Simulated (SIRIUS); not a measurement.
# NbC (Niobocarbide) (Fm-3m) in SIRIUS: convergence with k mesh

Aim: find how far k mesh must go before the results for NbC (Niobocarbide) settle, at LDA. This setting moves, with any that are tied to it; all else stays.

All numbers are computed with SIRIUS 7.12.0; they aren't measurements. Logs are shortened: lines on timing, memory, paths and dates and some standing lists are left out, and cuts for length are marked. The log counts tension as positive stress, the text compression.

## Step 1: The crystal as given

It takes space group Fm-3m (No. 225, cubic). Conventional cell: a = 4.469 Å, b = 4.469 Å, c = 4.469 Å, α = 90.00°, β = 90.00°, γ = 90.00°. Nb (site symmetry m-3m) is surrounded by 6 C at 2.23 Å. Around C (site symmetry m-3m) lie 6 Nb at 2.23 Å.

## Step 2: With k mesh 2 × 2 × 2

File sirius.json:

```json
{
  "control": {
    "processing_unit": "cpu",
    "std_evp_solver_name": "lapack",
    "gen_evp_solver_name": "lapack",
    "verbosity": 2,
    "print_forces": true,
    "ortho_rf": true,
    "use_second_variation": true,
    "rmt_max": 3.0,
    "num_bands_to_print": 18,
    "save_wf": true
  },
  "parameters": {
    "electronic_structure_method": "full_potential_lapwlo",
    "xc_functionals": ["XC_LDA_X", "XC_LDA_C_PW"],
    "core_relativity": "dirac",
    "valence_relativity": "iora",
    "num_fv_states": 18,
    "smearing": "fermi_dirac",
    "smearing_width": 0.0018374661,
    "pw_cutoff": 22,
    "gk_cutoff": 4.25,
    "lmax_apw": 12,
    "lmax_rho": 8,
    "lmax_pot": 8,
    "num_mag_dims": 0,
    "auto_rmt": 0,
    "ngridk": [2, 2, 2],
    "shiftk": [0, 0, 0],
    "num_dft_iter": 80,
    "energy_tol": 1e-07,
    "density_tol": 1e-05,
    "use_symmetry": true
  },
  "settings": {"tol_ne": 1e-10},
  "iterative_solver": {"type": "exact"},
  "mixer": {"type": "anderson", "beta": 0.5, "max_history": 8},
  "unit_cell": {
    "lattice_vectors": [[0.0, 4.2226875118, 4.2226875118], [4.2226875118, 0.0, 4.2226875118], [4.2226875118, 4.2226875118, 0.0]],
    "atom_types": ["C", "Nb"],
    "atom_files": {"C": "C.json", "Nb": "Nb.json"},
    "atoms": {"C": [[0.5, 0.5, 0.5]], "Nb": [[0.0, 0.0, 0.0]]}
  }
}
```

File C.json:

```json
{
  "name": "carbon",
  "symbol": "C",
  "number": 6,
  "mass": 12.0107,
  "rmin": 1e-06,
  "rmt": 1.6,
  "nrmt": 800,
  "rinf": 14.98,
  "core": "1s",
  "valence": [
    {"basis": [{"enu": 0.25, "dme": 0, "n": 0, "auto": 0}, {"enu": 0.25, "dme": 1, "n": 0, "auto": 0}]},
    {"l": 0, "n": 1, "basis": [{"enu": 0.249, "dme": 0, "n": 0, "auto": 0}]},
    {"l": 1, "n": 2, "basis": [{"enu": 0.35, "dme": 0, "n": 0, "auto": 0}]},
    {"l": 2, "n": 3, "basis": [{"enu": 0.35, "dme": 0, "n": 0, "auto": 0}]},
    {"l": 3, "n": 4, "basis": [{"enu": 0.35, "dme": 0, "n": 0, "auto": 0}]}
  ],
  "lo": [
    {"l": 0, "basis": [{"enu": 0.249, "dme": 0, "n": 0, "auto": 0}, {"enu": 0.249, "dme": 1, "n": 0, "auto": 0}]},
    {"l": 0, "basis": [{"enu": 0.249, "dme": 1, "n": 0, "auto": 0}, {"enu": 0.249, "dme": 2, "n": 0, "auto": 0}]},
    {
      "l": 0,
      "basis": [{"enu": 0.249, "dme": 0, "n": 0, "auto": 0}, {"enu": 4.9365, "dme": 0, "n": 0, "auto": 0}]
    },
    {"l": 1, "basis": [{"enu": 0.35, "dme": 0, "n": 0, "auto": 0}, {"enu": 0.35, "dme": 1, "n": 0, "auto": 0}]},
    {"l": 1, "basis": [{"enu": 0.35, "dme": 1, "n": 0, "auto": 0}, {"enu": 0.35, "dme": 2, "n": 0, "auto": 0}]},
    {"l": 1, "basis": [{"enu": 0.35, "dme": 0, "n": 0, "auto": 0}, {"enu": 5.7406, "dme": 0, "n": 0, "auto": 0}]},
    {"l": 2, "basis": [{"enu": 0.35, "dme": 0, "n": 0, "auto": 0}, {"enu": 0.35, "dme": 1, "n": 0, "auto": 0}]},
    {"l": 2, "basis": [{"enu": 0.35, "dme": 1, "n": 0, "auto": 0}, {"enu": 0.35, "dme": 2, "n": 0, "auto": 0}]},
    {"l": 2, "basis": [{"enu": 0.35, "dme": 0, "n": 0, "auto": 0}, {"enu": 6.4437, "dme": 0, "n": 0, "auto": 0}]},
    {"l": 3, "basis": [{"enu": 0.35, "dme": 0, "n": 0, "auto": 0}, {"enu": 0.35, "dme": 1, "n": 0, "auto": 0}]}
  ],
  "free_atom": [... radial grid and density of the free atom, the start of the SCF ...]
}
```

File Nb.json:

```json
{
  "name": "niobium",
  "symbol": "Nb",
  "number": 41,
  "mass": 92.90638,
  "rmin": 1e-06,
  "rmt": 2.54,
  "nrmt": 800,
  "rinf": 17.91,
  "core": "1s2s2p3s3p3d",
  "valence": [
    {"basis": [{"enu": 0.25, "dme": 0, "n": 0, "auto": 0}, {"enu": 0.25, "dme": 1, "n": 0, "auto": 0}]},
    {"l": 0, "n": 1, "basis": [{"enu": 0.35, "dme": 0, "n": 0, "auto": 0}]},
    {"l": 1, "n": 2, "basis": [{"enu": 0.35, "dme": 0, "n": 0, "auto": 0}]},
    {"l": 2, "n": 3, "basis": [{"enu": 0.35, "dme": 0, "n": 0, "auto": 0}]},
    {"l": 3, "n": 4, "basis": [{"enu": 0.35, "dme": 0, "n": 0, "auto": 0}]}
  ],
  "lo": [
    {"l": 0, "basis": [{"enu": 0.35, "dme": 0, "n": 0, "auto": 0}, {"enu": 0.35, "dme": 1, "n": 0, "auto": 0}]},
    {
      "l": 0,
      "basis": [{"enu": -1.6746, "dme": 0, "n": 4, "auto": 1}, {"enu": -1.6746, "dme": 1, "n": 4, "auto": 1}]
    },
    {
      "l": 0,
      "basis": [{"enu": -1.6746, "dme": 1, "n": 4, "auto": 1}, {"enu": 0.35, "dme": 0, "n": 0, "auto": 0}]
    },
    {"l": 0, "basis": [{"enu": 0.35, "dme": 0, "n": 0, "auto": 0}, {"enu": 2.83, "dme": 0, "n": 0, "auto": 0}]},
    {"l": 1, "basis": [{"enu": 0.35, "dme": 0, "n": 0, "auto": 0}, {"enu": 0.35, "dme": 1, "n": 0, "auto": 0}]},
    {
      "l": 1,
      "basis": [{"enu": -0.8022, "dme": 0, "n": 4, "auto": 1}, {"enu": -0.8022, "dme": 1, "n": 4, "auto": 1}]
    },
    {
      "l": 1,
      "basis": [{"enu": -0.8022, "dme": 1, "n": 4, "auto": 1}, {"enu": 0.35, "dme": 0, "n": 0, "auto": 0}]
    },
    {"l": 1, "basis": [{"enu": 0.35, "dme": 0, "n": 0, "auto": 0}, {"enu": 3.202, "dme": 0, "n": 0, "auto": 0}]},
    {"l": 2, "basis": [{"enu": 0.35, "dme": 0, "n": 0, "auto": 0}, {"enu": 0.35, "dme": 1, "n": 0, "auto": 0}]},
    {"l": 2, "basis": [{"enu": 0.35, "dme": 1, "n": 0, "auto": 0}, {"enu": 0.35, "dme": 2, "n": 0, "auto": 0}]},
    {"l": 2, "basis": [{"enu": 0.35, "dme": 0, "n": 0, "auto": 0}, {"enu": 2.768, "dme": 0, "n": 0, "auto": 0}]},
    {"l": 3, "basis": [{"enu": 0.35, "dme": 0, "n": 0, "auto": 0}, {"enu": 0.35, "dme": 1, "n": 0, "auto": 0}]},
    {"l": 3, "basis": [{"enu": 0.35, "dme": 0, "n": 0, "auto": 0}, {"enu": 3.047, "dme": 0, "n": 0, "auto": 0}]}
  ],
  "free_atom": [... radial grid and density of the free atom, the start of the SCF ...]
}
```

File sirius_start.json:

```json
{
  "control": {
    "processing_unit": "cpu",
    "std_evp_solver_name": "lapack",
    "gen_evp_solver_name": "lapack",
    "verbosity": 1,
    "print_forces": false,
    "ortho_rf": true,
    "use_second_variation": true,
    "rmt_max": 3.0,
    "num_bands_to_print": 18,
    "save_wf": false
  },
  "parameters": {
    "electronic_structure_method": "full_potential_lapwlo",
    "xc_functionals": ["XC_LDA_X", "XC_LDA_C_PW"],
    "core_relativity": "dirac",
    "valence_relativity": "iora",
    "num_fv_states": 18,
    "smearing": "fermi_dirac",
    "smearing_width": 0.0055123983,
    "pw_cutoff": 22,
    "gk_cutoff": 3.4,
    "lmax_apw": 12,
    "lmax_rho": 8,
    "lmax_pot": 8,
    "num_mag_dims": 0,
    "auto_rmt": 0,
    "ngridk": [1, 1, 1],
    "shiftk": [0, 0, 0],
    "num_dft_iter": 30,
    "energy_tol": 0.01,
    "density_tol": 0.05,
    "use_symmetry": true
  },
  "settings": {"tol_ne": 1e-10},
  "iterative_solver": {"type": "exact"},
  "mixer": {"type": "anderson", "beta": 0.5, "max_history": 8},
  "unit_cell": {
    "lattice_vectors": [[0.0, 4.2226875118, 4.2226875118], [4.2226875118, 0.0, 4.2226875118], [4.2226875118, 4.2226875118, 0.0]],
    "atom_types": ["C", "Nb"],
    "atom_files": {"C": "C.json", "Nb": "Nb.json"},
    "atoms": {"C": [[0.5, 0.5, 0.5]], "Nb": [[0.0, 0.0, 0.0]]}
  }
}
```

Potentials or basis: all-electron FP-LAPW, apw+lo standard.

Run with:

```sh
OMP_NUM_THREADS=1 sirius.scf --input=sirius_start.json --output=start.json
OMP_NUM_THREADS=1 sirius.scf --input=sirius.json --output=output.json --task=1
```

Wall time 54 s (1 thread of Arm Neoverse V1, shared host); peak memory 0.37 GiB.

Results:

```yaml
Free_energy: -104879.4831 eV
Band_gap_on_the_k_mesh: none (metal or under the smearing width)
All_electrons_inside_the_program's_atomic_spheres: Nb 39.23; C 4.78 (radii C 1.6, Nb 2.54 bohr)
```

## Step 3: With k mesh 3 × 3 × 3

sirius.json, as its differences from that of step 2:

```diff
@@ -28,3 +28,3 @@
     "auto_rmt": 0,
-    "ngridk": [2, 2, 2],
+    "ngridk": [3, 3, 3],
     "shiftk": [0, 0, 0],
```

C.json is that of step 2.

Nb.json is that of step 2.

sirius_start.json is that of step 2.

Potentials or basis: all-electron FP-LAPW, apw+lo standard.

Run with:

```sh
OMP_NUM_THREADS=1 sirius.scf --input=sirius_start.json --output=start.json
OMP_NUM_THREADS=1 sirius.scf --input=sirius.json --output=output.json --task=1
```

It took 51 s on 1 thread of Arm Neoverse V1, shared host; peak memory 0.38 GiB.

What came out:

- Free energy: -104880.5446 eV
- Band gap on the k mesh: none (metal or under the smearing width)
- All electrons inside the program's atomic spheres: Nb 39.29; C 4.75 (radii C 1.6, Nb 2.54 bohr)

## Step 4: With k mesh 4 × 4 × 4

sirius.json, as its differences from that of step 3:

```diff
@@ -28,3 +28,3 @@
     "auto_rmt": 0,
-    "ngridk": [3, 3, 3],
+    "ngridk": [4, 4, 4],
     "shiftk": [0, 0, 0],
```

File C.json:

```json
{
  "name": "carbon",
  "symbol": "C",
  "number": 6,
  "mass": 12.0107,
  "rmin": 1e-06,
  "rmt": 1.6,
  "nrmt": 800,
  "rinf": 14.98,
  "core": "1s",
  "valence": [
    {"basis": [{"enu": 0.27, "dme": 0, "n": 0, "auto": 0}, {"enu": 0.27, "dme": 1, "n": 0, "auto": 0}]},
    {"l": 0, "n": 1, "basis": [{"enu": 0.269, "dme": 0, "n": 0, "auto": 0}]},
    {"l": 1, "n": 2, "basis": [{"enu": 0.37, "dme": 0, "n": 0, "auto": 0}]},
    {"l": 2, "n": 3, "basis": [{"enu": 0.37, "dme": 0, "n": 0, "auto": 0}]},
    {"l": 3, "n": 4, "basis": [{"enu": 0.37, "dme": 0, "n": 0, "auto": 0}]}
  ],
  "lo": [
    {"l": 0, "basis": [{"enu": 0.269, "dme": 0, "n": 0, "auto": 0}, {"enu": 0.269, "dme": 1, "n": 0, "auto": 0}]},
    {"l": 0, "basis": [{"enu": 0.269, "dme": 1, "n": 0, "auto": 0}, {"enu": 0.269, "dme": 2, "n": 0, "auto": 0}]},
    {
      "l": 0,
      "basis": [{"enu": 0.269, "dme": 0, "n": 0, "auto": 0}, {"enu": 4.9565, "dme": 0, "n": 0, "auto": 0}]
    },
    {"l": 1, "basis": [{"enu": 0.37, "dme": 0, "n": 0, "auto": 0}, {"enu": 0.37, "dme": 1, "n": 0, "auto": 0}]},
    {"l": 1, "basis": [{"enu": 0.37, "dme": 1, "n": 0, "auto": 0}, {"enu": 0.37, "dme": 2, "n": 0, "auto": 0}]},
    {"l": 1, "basis": [{"enu": 0.37, "dme": 0, "n": 0, "auto": 0}, {"enu": 5.7606, "dme": 0, "n": 0, "auto": 0}]},
    {"l": 2, "basis": [{"enu": 0.37, "dme": 0, "n": 0, "auto": 0}, {"enu": 0.37, "dme": 1, "n": 0, "auto": 0}]},
    {"l": 2, "basis": [{"enu": 0.37, "dme": 1, "n": 0, "auto": 0}, {"enu": 0.37, "dme": 2, "n": 0, "auto": 0}]},
    {"l": 2, "basis": [{"enu": 0.37, "dme": 0, "n": 0, "auto": 0}, {"enu": 6.4638, "dme": 0, "n": 0, "auto": 0}]},
    {"l": 3, "basis": [{"enu": 0.37, "dme": 0, "n": 0, "auto": 0}, {"enu": 0.37, "dme": 1, "n": 0, "auto": 0}]}
  ],
  "free_atom": [... radial grid and density of the free atom, the start of the SCF ...]
}
```

File Nb.json:

```json
{
  "name": "niobium",
  "symbol": "Nb",
  "number": 41,
  "mass": 92.90638,
  "rmin": 1e-06,
  "rmt": 2.54,
  "nrmt": 800,
  "rinf": 17.91,
  "core": "1s2s2p3s3p3d",
  "valence": [
    {"basis": [{"enu": 0.27, "dme": 0, "n": 0, "auto": 0}, {"enu": 0.27, "dme": 1, "n": 0, "auto": 0}]},
    {"l": 0, "n": 1, "basis": [{"enu": 0.37, "dme": 0, "n": 0, "auto": 0}]},
    {"l": 1, "n": 2, "basis": [{"enu": 0.37, "dme": 0, "n": 0, "auto": 0}]},
    {"l": 2, "n": 3, "basis": [{"enu": 0.37, "dme": 0, "n": 0, "auto": 0}]},
    {"l": 3, "n": 4, "basis": [{"enu": 0.37, "dme": 0, "n": 0, "auto": 0}]}
  ],
  "lo": [
    {"l": 0, "basis": [{"enu": 0.37, "dme": 0, "n": 0, "auto": 0}, {"enu": 0.37, "dme": 1, "n": 0, "auto": 0}]},
    {
      "l": 0,
      "basis": [{"enu": -1.6546, "dme": 0, "n": 4, "auto": 1}, {"enu": -1.6546, "dme": 1, "n": 4, "auto": 1}]
    },
    {
      "l": 0,
      "basis": [{"enu": -1.6546, "dme": 1, "n": 4, "auto": 1}, {"enu": 0.37, "dme": 0, "n": 0, "auto": 0}]
    },
    {"l": 0, "basis": [{"enu": 0.37, "dme": 0, "n": 0, "auto": 0}, {"enu": 2.85, "dme": 0, "n": 0, "auto": 0}]},
    {"l": 1, "basis": [{"enu": 0.37, "dme": 0, "n": 0, "auto": 0}, {"enu": 0.37, "dme": 1, "n": 0, "auto": 0}]},
    {
      "l": 1,
      "basis": [{"enu": -0.7822, "dme": 0, "n": 4, "auto": 1}, {"enu": -0.7822, "dme": 1, "n": 4, "auto": 1}]
    },
    {
      "l": 1,
      "basis": [{"enu": -0.7822, "dme": 1, "n": 4, "auto": 1}, {"enu": 0.37, "dme": 0, "n": 0, "auto": 0}]
    },
    {"l": 1, "basis": [{"enu": 0.37, "dme": 0, "n": 0, "auto": 0}, {"enu": 3.222, "dme": 0, "n": 0, "auto": 0}]},
    {"l": 2, "basis": [{"enu": 0.37, "dme": 0, "n": 0, "auto": 0}, {"enu": 0.37, "dme": 1, "n": 0, "auto": 0}]},
    {"l": 2, "basis": [{"enu": 0.37, "dme": 1, "n": 0, "auto": 0}, {"enu": 0.37, "dme": 2, "n": 0, "auto": 0}]},
    {"l": 2, "basis": [{"enu": 0.37, "dme": 0, "n": 0, "auto": 0}, {"enu": 2.788, "dme": 0, "n": 0, "auto": 0}]},
    {"l": 3, "basis": [{"enu": 0.37, "dme": 0, "n": 0, "auto": 0}, {"enu": 0.37, "dme": 1, "n": 0, "auto": 0}]},
    {"l": 3, "basis": [{"enu": 0.37, "dme": 0, "n": 0, "auto": 0}, {"enu": 3.067, "dme": 0, "n": 0, "auto": 0}]}
  ],
  "free_atom": [... radial grid and density of the free atom, the start of the SCF ...]
}
```

sirius_start.json, as its differences from that of step 3:

```diff
@@ -28,3 +28,3 @@
     "auto_rmt": 0,
-    "ngridk": [1, 1, 1],
+    "ngridk": [2, 2, 2],
     "shiftk": [0, 0, 0],
```

Run with:

```sh
OMP_NUM_THREADS=1 sirius.scf --input=sirius_start.json --output=start.json
OMP_NUM_THREADS=1 sirius.scf --input=sirius.json --output=output.json --task=1
```

Wall time 41 s (1 thread of Arm Neoverse V1, shared host); peak memory 0.39 GiB.

Results:

```yaml
Free_energy: -104880.8313 eV
Band_gap_on_the_k_mesh: none (metal or under the smearing width)
All_electrons_inside_the_program's_atomic_spheres: Nb 39.30; C 4.74 (radii C 1.6, Nb 2.54 bohr)
```

## Step 5: With k mesh 6 × 6 × 6

sirius.json, as its differences from that of step 4:

```diff
@@ -28,3 +28,3 @@
     "auto_rmt": 0,
-    "ngridk": [4, 4, 4],
+    "ngridk": [6, 6, 6],
     "shiftk": [0, 0, 0],
```

C.json is that of step 4.

Nb.json is that of step 4.

sirius_start.json is that of step 4.

Run with:

```sh
OMP_NUM_THREADS=1 sirius.scf --input=sirius_start.json --output=start.json
OMP_NUM_THREADS=1 sirius.scf --input=sirius.json --output=output.json --task=1
```

Run time: 42 s. Hardware: 1 thread of Arm Neoverse V1, shared host; peak memory 0.41 GiB.

What came out:

```
Free energy                                       : -104881.0227 eV
Band gap on the k mesh                            : none (metal or under the smearing width)
All electrons inside the program's atomic spheres : Nb 39.32; C 4.73 (radii C 1.6, Nb 2.54 bohr)
```

(Part 1 of 3 ends here.)
